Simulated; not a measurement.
# Electric field gradients in LiTaO₃

The cell is an entry of the Crystallography Open Database (COD), its atoms then relaxed with PBE in this cell.

Space group R3c:H (No. 161); a = 5.1533, c = 13.7806 Å, γ = 120.00°.

| site | Wyckoff | site symmetry | x | y | z |
| --- | --- | --- | --- | --- | --- |
| Li | 6a | 3. | 0.0000 | 0.0000 | 0.7129 |
| Ta | 6a | 3. | 0.0000 | 0.0000 | 0.9949 |
| O | 18b | 1 | 0.6770 | 0.7119 | 0.5922 |

One atom of each set is listed; the run and its k-mesh use a cell of 10 atoms with edges of 5.47, 5.47, 5.47 Å.

Level of theory: DFT, PBEsol, plane waves and PAW, scalar-relativistic, 420 eV cutoff, Γ-centred 7×7×7 k-points, Fermi–Dirac smearing 0.02 eV.

V_zz is the principal component of the electric field gradient with the largest magnitude, η = (V_xx − V_yy)/V_zz and C_Q = eQV_zz/h.

7Li: I = 3/2, Q = -40.10 mb; 181Ta: I = 7/2, Q = 3170 mb; O-17: I = 5/2, Q = -25.58 mb. Q values from Pyykkö, Mol. Phys. 116, 1328 (2018).

Task: Give the quadrupolar parameters of the distinct sites.

Result: 

| site | atoms | first shell | V_zz (10²¹ V/m²) | η | C_Q (MHz) |
| --- | --- | --- | --- | --- | --- |
| Li | 2 | 6 O at 2.03–2.30 Å | 0.091 | 0.00 | -0.089 |
| Ta | 2 | 6 O at 1.92–2.07 Å | 4.51 | 0.00 | 346 |
| O | 6 | 2 Ta at 1.92–2.07 Å, 2 Li at 2.03–2.30 Å; also 1 Li at 3.29 Å | 1.92 | 0.79 | -1.19 |

An axis of threefold or higher order runs through Li and Ta, so V_zz lies along it and η is zero.

Without spin–orbit coupling the gradients at and beside Ta can be off by some per cent, at some sites by more.

Hardware: 4 threads of Intel Xeon 6975P-C (Granite Rapids) (x86_64; 16 cores open to the job, memory cap 8.0 GiB, no GPU), a shared host with a load of 0.4 a core. Wall time 4.3 s, CPU time 14 s, peak memory 0.62 GiB.
